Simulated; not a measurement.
Input for the program (plane-wave DFT, PAW):

```yaml
crystal:
  lattice:
    - [0.0, 4.0018788, 4.0018788]
    - [4.0018788, 0.0, 4.0018788]
    - [4.0018788, 4.0018788, 0.0]
  atoms:
    - { symbol: Na, position: [0.5, 0.5, 0.5] }
    - { symbol: Na, position: [0.75, 0.75, 0.75] }
    - { symbol: Au, position: [0.125, 0.125, 0.125] }
    - { symbol: Au, position: [0.625, 0.125, 0.125] }
    - { symbol: Au, position: [0.125, 0.125, 0.625] }
    - { symbol: Au, position: [0.125, 0.625, 0.125] }
basis:
  ecutwfc: 420
kpoints:
  mp_grid: { grid: [8, 8, 8] }
hamiltonian:
  xc: pbe
scf:
  occupations: { method: gaussian, width: 0.1 }
output:
  forces: true
  stress: true
  eigenvalues: true
```

It can be run as
```bash
dft run input.yaml --threads 1 --pin off --backend cpu --events-out ev --progress --plain --runs-dir out  # memory cap (--max-ram) not shown
```

Method: DFT PBE, scalar-relativistic, plane waves, PAW.

Abridged output:

```
Pseudopotentials: kind: paw
Pseudopotential: Na, paw, valence charge 9, recommended cutoff 420 eV (normal)
Pseudopotential: Au, paw, valence charge 19, recommended cutoff 420 eV (normal)
Functional definition: PBE
Crystal: 6 atoms, lattice volume = 128.180 Å³
Basis set: ecut = 420 eV, 2445 PW (Γ), exchange–correlation on 80×80×80 points (8 copies of the dense FFT grid, shifted against one another)
Bands: 57, of which v1, the nominal top of the filled ones, is band 47 counted from 1 (46 counted from 0)
Symmetry: 48 space group operations
Space group: Fd-3m (ITA 227), of the structure as read, at distance tolerance 5.0e-5 Å
k-points: 29 of 512
Initial density: superposition of atomic densities (neutral atoms: chi_scale 0, normalization atom), corrected by the library's trained network
Initial wavefunctions: pseudopotential atomic-orbital guess
Functional: x = pbe(κ = 0.804, μ = 0.21951497), c = pbe(β = 0.06672455)
SCF iter   1: F=—  HF=-55572.363575 eV  |F-HF|=—  |Δ(HF+E_count)|=         —  Δρ=1.27e-3  dr2=1.35e-3  ethr=1.77e-3  ⟨swp⟩=6.3  Hψ=5790  notcnv=0  defer=38
SCF iter   2: F=—  HF=-55572.366650 eV  |F-HF|=—  |Δ(HF+E_count)|=   3.08e-3  Δρ=4.96e-4  dr2=3.07e-4  ethr=1.44e-6  ⟨swp⟩=2.6  Hψ=3506  notcnv=0  defer=43
SCF iter   3: F=—  HF=-55572.366578 eV  |F-HF|=—  |Δ(HF+E_count)|=   7.23e-5  Δρ=2.49e-4  dr2=7.48e-5  ethr=3.26e-7  ⟨swp⟩=2.0  Hψ=2768  notcnv=0  defer=43
SCF iter   4: F=—  HF=-55572.366541 eV  |F-HF|=—  |Δ(HF+E_count)|=   3.71e-5  Δρ=3.13e-5  dr2=6.45e-7  ethr=7.95e-8  ⟨swp⟩=2.0  Hψ=2186  notcnv=0  defer=43
SCF iter   5: F=-55572.366542 eV  HF=-55572.366542 eV  |F-HF|=4.89e-8  |Δ(HF+E_count)|=   1.08e-6  Δρ=7.92e-6  dr2=7.43e-8  ethr=6.87e-10  ⟨swp⟩=2.0  Hψ=2386  notcnv=0  defer=43
SCF iter   6: F=-55572.366542 eV  HF=-55572.366542 eV  |F-HF|=4.51e-10  |Δ(HF+E_count)|=   8.10e-8  Δρ=1.85e-6  dr2=3.34e-9  ethr=7.91e-11  ⟨swp⟩=7.8  Hψ=7453  notcnv=0
SCF 1 converged in 6 iterations: F = -55572.366542 eV  dr2 = 3.34e-9
SCF converged after 6 iterations
Free energy (F): -55572.366542 eV
Harris-Foulkes:  -55572.366542 eV  (|F-HF|=4.51e-10)
Internal energy: -55572.358307 eV  (E = F + TS)
E sigma→0 (E₀):  -55572.362424 eV
Entropy (-TS):   -0.008235 eV (-1.372 meV/atom)
Fermi energy:    11.689527 eV
--- Per-component energies (eV) ---
  E_band       = -1776.958959
  E_kinetic    = 2658.992715
  E_local      = -12466.391781  (includes V_loc(G=0)·N_el)
  E_nonlocal   = 522.810953
  E_hartree    = 5116.645861
  E_xc         = -989.927405
  E_vxc        = -1200.684744  (∫ρ·V_xc dr)
  E_paw        = -39351.616451  (= ΣΔE_a)
  E_vpaw       = -1524.979597  (= ΣTr[D̂ρ^β])
  E_aug_tail   = 0.005645  (compensation charges beyond the density's cutoff)
  E_ewald      = -11062.877843
  E_smearing   = -0.008235  (= −TS)
--- Forces (eV/Å), atoms counted from 1 ---
  atom   1  Na     0.00000000     0.00000000     0.00000000
  atom   2  Na     0.00000000     0.00000000     0.00000000
  atom   3  Au     0.00000000     0.00000000     0.00000000
  atom   4  Au     0.00000000     0.00000000     0.00000000
  atom   5  Au     0.00000000     0.00000000     0.00000000
  atom   6  Au     0.00000000     0.00000000     0.00000000
--- Stress (GPa, compression-positive) ---
       -1.620342       0.000000       0.000000
        0.000000      -1.620342       0.000000
        0.000000       0.000000      -1.620342
  P = ⅓ Tr σ = -1.6203 GPa (-16.203 kbar)
--- Band table (eV; the first three rows and the last of 29) ---
  k-point 0: bands = ["-93.5741", "-93.5633", "-93.5633", "-93.5633", "-45.2163", "-45.0669", "-45.0669", "-45.0669", "-45.0022", "-45.0022", "-44.9410", "-44.9410", "-44.9410", "-44.9243", "-44.9243", "-44.9243", "-40.4013", "-40.3977", "-12.3324", "-12.3324", "-12.3324", "-12.3110", "-12.3110", "-12.3110", "3.5535", "5.8456", "5.8456", "5.8456", "5.8930", "6.5644", "6.5644", "6.9457", "6.9457", "6.9457", "8.7400", "8.7400", "8.7400", "8.8635", "8.8635", "8.8635", "8.8886", "8.8886", "10.2777", "10.2777", "10.2777", "11.9988", "12.9060", "12.9060", "12.9060", "15.0065", "15.0065", "15.0901", "15.0901", "15.0901", "16.9293", "18.8162", "18.8162"]
  k-point 1: bands = ["-93.5738", "-93.5636", "-93.5633", "-93.5633", "-45.2107", "-45.0669", "-45.0647", "-45.0647", "-45.0010", "-45.0010", "-44.9468", "-44.9421", "-44.9421", "-44.9268", "-44.9268", "-44.9243", "-40.4012", "-40.3978", "-12.3327", "-12.3327", "-12.3322", "-12.3112", "-12.3106", "-12.3106", "3.6659", "5.8741", "5.9124", "5.9124", "5.9740", "6.6040", "6.6040", "6.9428", "7.0018", "7.0018", "8.6763", "8.6763", "8.7057", "8.7358", "8.8420", "8.8420", "8.8539", "8.8539", "10.0081", "10.0081", "10.2777", "11.2896", "12.5619", "13.0314", "13.0314", "14.6604", "14.6604", "15.5175", "15.5175", "16.0716", "17.3666", "18.1253", "19.2020"]
  k-point 2: bands = ["-93.5730", "-93.5644", "-93.5633", "-93.5633", "-45.1962", "-45.0666", "-45.0593", "-45.0593", "-44.9966", "-44.9966", "-44.9621", "-44.9474", "-44.9474", "-44.9314", "-44.9314", "-44.9243", "-40.4009", "-40.3981", "-12.3334", "-12.3334", "-12.3321", "-12.3117", "-12.3099", "-12.3099", "3.9682", "5.9752", "6.0736", "6.0736", "6.2014", "6.7391", "6.7391", "6.9500", "7.1767", "7.1767", "8.2883", "8.4308", "8.4308", "8.7257", "8.7557", "8.7557", "8.8369", "8.8369", "9.4275", "9.4275", "9.8254", "10.2776", "12.4240", "13.2519", "13.2519", "14.2635", "14.2635", "16.2708", "16.2708", "17.0197", "17.6851", "19.0352", "20.1133"]
  k-point 28: bands = ["-93.5687", "-93.5687", "-93.5633", "-93.5633", "-45.1225", "-45.1225", "-45.0325", "-45.0325", "-44.9906", "-44.9906", "-44.9751", "-44.9751", "-44.9486", "-44.9486", "-44.9408", "-44.9408", "-40.3995", "-40.3995", "-12.3371", "-12.3371", "-12.3218", "-12.3218", "-12.3066", "-12.3066", "5.6027", "5.6027", "6.5686", "6.5686", "7.1271", "7.1271", "7.1298", "7.1298", "7.6207", "7.6207", "7.6947", "7.6947", "7.8319", "7.8319", "8.1422", "8.1422", "8.5685", "8.5685", "8.7296", "8.7296", "9.2964", "9.2964", "10.7685", "10.7685", "15.1599", "15.1599", "15.5996", "15.5996", "19.2930", "19.2930", "19.9435", "19.9435", "21.0236"]
```

The run converged.

Spin–orbit coupling is left out, which can shift energies with elements as heavy as these.

The PBE single point behind this (6 atoms in its input) took 7.7 s on one thread (processor not recorded). The program was a development build.
